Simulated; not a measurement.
# NiS (P6_3/mmc): settings compared

The runs below take NiS through phonons, elastic constants, with LDA, PBE.

All numbers are computed with an electronic-structure code; they aren't measurements. Logs are shortened: lines on timing, memory, paths and dates and some standing lists are left out, and cuts for length are marked.

### Step 1. The crystal as given

Symmetry: P6_3/mmc, No. 194, hexagonal system. The conventional cell has a = 3.425 Å, b = 3.425 Å, c = 5.340 Å, α = 90.00°, β = 90.00°, γ = 120.00°. Around Ni (site symmetry -3m) lie 6 S at 2.39 Å and 2 Ni at 2.67 Å. S (site symmetry -6m2) has 6 Ni at 2.39 Å as nearest neighbours.

### Step 2. Phonons, LDA, collinear spin, ferromagnetic start

Input file input.yaml:

```yaml
crystal:
  lattice:
    - [3.425, 0.0, 0.0]
    - [-1.7125, 2.966137008, 0.0]
    - [0.0, 0.0, 5.34]
  atoms:
    - { symbol: Ni, position: [0.0, 0.0, 0.5], spin: 1.0 }
    - { symbol: Ni, position: [0.0, 0.0, 0.0], spin: 1.0 }
    - { symbol: S, position: [0.6666666667, 0.3333333333, 0.75] }
    - { symbol: S, position: [0.3333333333, 0.6666666667, 0.25] }
hamiltonian:
  xc: lda
  pseudopotentials: { kind: paw }
magnetization:
  spin_polarized: true
kpoints:
  mp_grid: { grid: [7, 7, 4] }
scf:
  occupations: { method: fermi_dirac, width: 0.05 }
phonons:
  method: dfpt
```

Potentials or basis: built-in PAW.

Run with:

```
dft run input.yaml --threads 2 --pin off --max-ram 5632MiB --backend cpu --events-out ev --progress --plain --runs-dir out
```

The log of the run:

```text
Warning: RAYON_NUM_THREADS=2 ignored (pool sized by the plan → 2); use --threads N
Engine: dft, x86_64-unknown-linux-gnu
Pseudopotentials: kind: paw
Pseudopotential: Ni, paw, valence charge 18, recommended cutoff 420 eV (normal), Ni.paw
Pseudopotential: S, paw, valence charge 6, recommended cutoff 420 eV (normal), S.paw
Functional definition: SPW92
  exchange = slater_x
  correlation = pw_c
Crystal: 4 atoms, lattice volume = 54.249 Å³
Basis set: ecut = 420 eV, 1085 PW (Γ), exchange–correlation on 48×48×72 points (8 copies of the dense FFT grid, shifted against one another)
Bands: 30, of which v1, the nominal top of the filled ones, is band 24 counted from 1 (23 counted from 0)
Symmetry: 24 space group operations
Space group: P63/mmc (ITA 194), of the structure as read, at distance tolerance 3.8e-5 Å
Magnetic group: BNS 194.263 (UNI 1493), of the structure as read, at distance tolerance 3.8e-5 Å
k-points: 24 of 196
Non-local potential: Ni, projectors of the file, l = 0: 3, l = 1: 2, l = 2: 3, l = 3: 1
Non-local potential: S, projectors of the file, l = 0: 2, l = 1: 2, l = 2: 2
PAW form: soft (Blöchl's): semilocal exchange-correlation on the pseudo side does not see the compensation charge
PAW frozen core: Ni, regenerated for the run's functional, and the local potential with it (the file was generated under x = pbe(κ = 0.804, μ = 0.2195149727645171), c = pbe(β = 0.06672455060314922))
PAW frozen core: S, regenerated for the run's functional, and the local potential with it (the file was generated under x = pbe(κ = 0.804, μ = 0.2195149727645171), c = pbe(β = 0.06672455060314922))
PAW one-centre angular grid: Ni, 590 points (default); XC on 64 Gauss nodes
PAW one-centre angular grid: S, 110 points (default); XC on 64 Gauss nodes
Initial density: superposition of atomic densities (chi_scale 0.1, normalization cell)
Starting moments: Σ|m| = 2 μB on 2 of 4 sites
Initial wavefunctions: pseudopotential atomic-orbital guess
Functional: x = slater, c = lda
SCF 1 converged in 13 iterations: F = -13287.224323 eV  dr2 = 6.96e-10
Bands: 29, of which v1, the nominal top of the filled ones, is band 24 counted from 1 (23 counted from 0)
k-points: 60 of 196 (irreducible under 2 space group operations, time reversal used)
Initial density: read from a saved state, or passed on in memory by an earlier SCF of this step, an earlier step, the calling program or the single point that the run made first
Stability of the state it starts from, as read at its close in the collinear treatment: not read negative (Ritz values of 1 − χ₀K, real part plus size of imaginary part, from 0.75 to 0.75, by its mixing steps under the symmetry group of the SCF that read it); its run was given moments
iter 1 solved again at ethr=1.44e-7 eV; its pass at ethr=3.10e-3 eV (dr2=6.90e-5 eV) is discarded
SCF iter   1: F=—  HF=-13287.224325 eV  |F-HF|=—  |Δ(HF+E_count)|=         —  Δρ=1.03e-6 (↑1.03e-6 ↓1.03e-6)  dr2=1.52e-9  dr2_m=0.00e0  M=0.000 μB ∫|m|=0.000 μB  β_m=0.30  ethr=1.44e-7  ⟨swp⟩=3.1  Hψ=11861  notcnv=0
eigensolver tolerance schedule: the retry pair's looser diagonalisation over-reported the residual by 45290.17 of it (diagonalisation noise at an unbounded share of the residual, at the tolerance the schedule requests for it); recorded, not acted on — ethr = c·dr2/N_el stays at c = 1.0e-1
preconditioner: auto → Kerker (q_TF=auto, 2.673 Å⁻¹)  [metal: Δε(μ)=0.141 eV  Ē_g=7.930 eV  σ=0.050 eV  W_gap=0.46  n_scr=22 (ndim 8)  ℏωp=28.5 eV  f_vac=0.000  D(μ)=2.93/eV (n_scr^D=22)]
spin=Collinear: Kerker preconditioning applied to the charge; magnetization (m = ρ↑ − ρ↓) channel mixes plain (no charge-response kernel on spin).
SCF iter   2: F=—  HF=-13287.224323 eV  |F-HF|=—  |Δ(HF+E_count)|=   1.38e-6  Δρ=7.14e-7 (↑7.14e-7 ↓7.14e-7)  dr2=6.46e-10  dr2_m=0.00e0  M=0.000 μB ∫|m|=0.000 μB  β_m=0.24  ethr=3.17e-12  ⟨swp⟩=3.1  Hψ=4433  notcnv=0
SCF iter   3: F=—  HF=-13287.224323 eV  |F-HF|=—  |Δ(HF+E_count)|=  1.04e-10  Δρ=1.72e-7 (↑1.72e-7 ↓1.72e-7)  dr2=3.26e-11  dr2_m=0.00e0  M=0.000 μB ∫|m|=0.000 μB  β_m=0.62  ethr=1.35e-12  ⟨swp⟩=2.1  Hψ=2110  notcnv=0
SCF iter   4: F=—  HF=-13287.224323 eV  |F-HF|=—  |Δ(HF+E_count)|=  6.18e-11  Δρ=5.62e-7 (↑5.62e-7 ↓5.62e-7)  dr2=4.13e-10  dr2_m=0.00e0  M=0.000 μB ∫|m|=0.000 μB  β_m=0.62  ethr=1.00e-12  ⟨swp⟩=6.0  Hψ=8222  notcnv=0
SCF iter   5: F=—  HF=-13287.224323 eV  |F-HF|=—  |Δ(HF+E_count)|=  6.37e-11  Δρ=1.76e-7 (↑1.76e-7 ↓1.76e-7)  dr2=3.53e-11  dr2_m=0.00e0  M=0.000 μB ∫|m|=0.000 μB  β_m=0.81  ethr=1.00e-12  ⟨swp⟩=1.5  Hψ=1898  notcnv=0
SCF iter   6: F=-13287.224323 eV  HF=-13287.224323 eV  |F-HF|=3.64e-12  |Δ(HF+E_count)|=  3.64e-12  Δρ=5.73e-8 (↑5.73e-8 ↓5.73e-8)  dr2=3.48e-12  dr2_m=0.00e0  M=0.000 μB ∫|m|=0.000 μB  ethr=1.00e-12  ⟨swp⟩=4.0  Hψ=6967  notcnv=0
SCF 2 converged in 6 iterations: F = -13287.224323 eV  dr2 = 3.48e-12
DFPT response loops at Γ: preconditioner auto → Kerker (q_TF=auto, 2.673 Å⁻¹) (partly filled bands, converged f_vac=0.000); β = 1.00, the filter's whole step (`scf.mixing.beta` (0.30) is not read by the response loops under this deck's `scf.mixing.preconditioner`; to damp them name `kerker` or `kerker_dos`, under which they read `scf.mixing.beta`, and type it under 1.00, their step now; both keys bind the ground state too); Broyden in place of MSR1
SCF converged after 6 iterations
Magnetization: 0.0000 μB (24.0000 up, 24.0000 down)
Absolute magnetization: 0.0000 μB (∫|ρ↑−ρ↓|)
Spin contamination: 0.0000 ħ² per cell (⟨S²⟩ above its minimum at these occupations)
Per-site moments (μB) at R_I (Å): [(0.0, 0.9841763609148467), (0.0, 0.9841763609148467), (0.0, 0.9841763609148467), (0.0, 0.9841763609148467)]
Free energy (F): -13287.224323 eV
Harris-Foulkes:  -13287.224323 eV  (|F-HF|=3.64e-12)
Internal energy: -13287.200330 eV  (E = F + TS)
E sigma→0 (E₀):  -13287.212327 eV
Entropy (-TS):   -0.023993 eV (-5.998 meV/atom)
Fermi energy:    12.608016 eV
--- Per-component energies (eV) ---
  E_band       = -702.418207
  E_kinetic    = 781.102172
  E_local      = -8986.523296  (includes V_loc(G=0)·N_el)
  E_nonlocal   = 1348.205806
  E_hartree    = 3813.152495
  E_xc         = -360.539846
  E_vxc        = -393.036239  (∫ρ·V_xc dr)
  E_paw        = -4272.746080  (= ΣΔE_a)
  E_vpaw       = -1078.472228  (= ΣTr[D̂ρ^β])
  E_aug_tail   = 0.000809  (compensation charges beyond the density's cutoff)
  E_ewald      = -5611.027025
  E_core_change = 1.174636  (= ΣΔE_core)
  E_smearing   = -0.023993  (= −TS)
  E_closure    = 0.000000  (closes the sum)
  Σ components = -13287.224323   (vs F -13287.224323, Δ=0.00e0)
--- Band table (eV; the first three rows and the last of 120) ---
  k-point 0 ↑: bands = ["-89.8582", "-89.8536", "-50.7465", "-50.6943", "-50.6943", "-50.6898", "-50.6891", "-50.6891", "-3.0052", "-0.7192", "4.9427", "7.9385", "7.9385", "9.5378", "10.2412", "10.2412", "10.3503", "10.3503", "11.1661", "11.1661", "11.2006", "11.2006", "11.7782", "12.2541", "14.2090", "14.2090", "16.2933", "16.8560", "19.3839"]
  k-point 1 ↑: bands = ["-89.8575", "-89.8543", "-50.7382", "-50.6981", "-50.6935", "-50.6935", "-50.6898", "-50.6898", "-2.7668", "-1.2146", "5.8069", "8.1338", "8.1338", "9.3080", "9.5758", "9.5758", "10.3522", "10.3522", "10.9460", "10.9460", "11.0530", "11.8490", "12.1566", "12.1566", "13.9678", "13.9678", "16.8380", "17.7282", "19.5064"]
  k-point 2 ↑: bands = ["-89.8559", "-89.8559", "-50.7182", "-50.7182", "-50.6917", "-50.6917", "-50.6917", "-50.6917", "-2.1000", "-2.1000", "7.6921", "7.6921", "8.7020", "8.7020", "8.7020", "8.7020", "10.6354", "10.6354", "10.6354", "10.6354", "11.1309", "11.1309", "13.2425", "13.2425", "13.2425", "13.2425", "17.9158", "17.9158", "20.0635"]
  k-point 59 ↓: bands = ["-89.8574", "-89.8541", "-50.7377", "-50.6978", "-50.6965", "-50.6947", "-50.6927", "-50.6909", "-1.3710", "-0.6225", "5.8539", "6.3225", "7.6666", "8.0319", "8.2717", "8.5603", "10.1724", "10.6371", "10.8706", "11.0717", "11.1233", "11.5205", "11.6095", "12.3603", "12.7461", "13.6817", "16.9195", "18.2852", "18.7286"]
--- Phonons (Γ-DFPT): 4 representative perturbations + reference, on 60 of 196 k-points (Σ response iterations 13) ---
  k mesh reduced under 2 symmetry operations, with k and −k counted as one. Each operation leaves every solved perturbation unchanged. A smaller set is not used because it would not reduce the number of displacements times k-points to solve
  ASR residual: 3.103e-4 → 0.000e0 eV/Å²; symmetrization residual: 4.775e-6 eV/Å²
  ASR residual per site (eV/Å²): 3.10e-4 3.10e-4 2.75e-5 2.75e-5
  Γ frequencies (cm⁻¹): 0.00 0.00 0.00 81.43 81.43 152.65 184.79 184.79 185.46 199.39 199.39 240.85
  non-analytic LO–TO correction: not included (Born effective charges unavailable; polar crystals: no LO–TO splitting at Γ)
```

Run time: 95 s. Hardware: 2 threads of Intel Xeon at 2.50GHz (Skylake/Cascade Lake), shared host; peak memory 0.83 GiB.

Results:

```
Free energy                   : -13287.2243 eV
Band gap on the k mesh        : none (metal or under the smearing width)
Net moment                    : 0.00 μB per cell
Absolute moment               : 0.00 μB per cell
Highest phonon frequency at Γ : 241 cm⁻¹
```

Phonon frequencies in cm⁻¹ (negative: imaginary):
```
              q point                              frequencies
(0.000, 0.000, 0.000)  0 0 0 81 81 153 185 185 185 199 199 241
```

Caveat: the PAW data sets come from PBE, with cores solved anew for the run's functional, which leaves a small shift of forces and pressure. With open d or f shells a metallic result of LDA can be an artefact of self-interaction; +U or a hybrid may open a gap.

### Step 3. Elastic constants, PBE, collinear spin, ferromagnetic start

Changes to input.yaml since step 2:

```diff
@@ -11,3 +11,3 @@
 hamiltonian:
-  xc: lda
+  xc: pbe
   pseudopotentials: { kind: paw }
@@ -19,3 +19,7 @@
   occupations: { method: fermi_dirac, width: 0.05 }
-phonons:
-  method: dfpt
+output:
+  forces: true
+  stress: true
+elastic:
+  mode: relaxed_ion
+  stencil: two_point
```

Potentials or basis: built-in PAW.

Run with:

```
dft run input.yaml --threads 2 --pin off --max-ram 5632MiB --backend cpu --events-out ev --progress --plain --runs-dir out
```

It took 1.7 min on 2 threads of Intel Xeon at 2.50GHz (Skylake/Cascade Lake), shared host; peak memory 0.57 GiB.

It converged, with:

* Free energy: -13484.6532 eV
* Pressure: -1.8 GPa
* Band gap on the k mesh: none (metal or under the smearing width)
* Net moment: 0.00 μB per cell
* Absolute moment: 0.00 μB per cell
* Voigt bulk modulus: 127 GPa

Stress tensor (GPa, compression positive):
```
-0.63  0.00  0.00
 0.00 -0.63  0.00
 0.00  0.00 -4.14
```

Levels at points of the mesh, in eV from the Fermi level:
Spin up:
| k point | band 20 | band 21 | band 22 | band 23 | band 24 | band 25 | band 26 | band 27 | band 28 | band 29 |
| --- | --- | --- | --- | --- | --- | --- | --- | --- | --- | --- |
| (0.00, 0.00, 0.00) | -1.52 | -1.40 | -1.40 | -0.91 | -0.39 | 1.57 | 1.57 | 3.74 | 4.36 | 6.79 |
| (0.00, 0.00, -0.50) | -1.99 | -1.50 | -1.50 | 0.61 | 0.61 | 0.61 | 0.61 | 5.36 | 5.36 | 7.46 |
Spin down:
```csv
k point,band 21,band 22,band 23,band 24,band 25,band 26,band 27,band 28
"(0.00, 0.00, 0.00)",-1.40,-1.40,-0.91,-0.39,1.57,1.57,3.74,4.36
"(0.00, 0.00, -0.50)",-1.50,-1.50,0.61,0.61,0.61,0.61,5.36,5.36
```

Elastic tensor in Voigt notation (GPa, in the Cartesian axes of the cell as first typed):
```
166 128  95   0   0   0
128 166  95   0   0   0
 91  91 185   0   0   0
  0   0   0   3   0   0
  0   0   0   0   3   0
  0   0   0   0   0  19
```

Caveat: elastic constants of metals need much finer meshes, so these are rough.
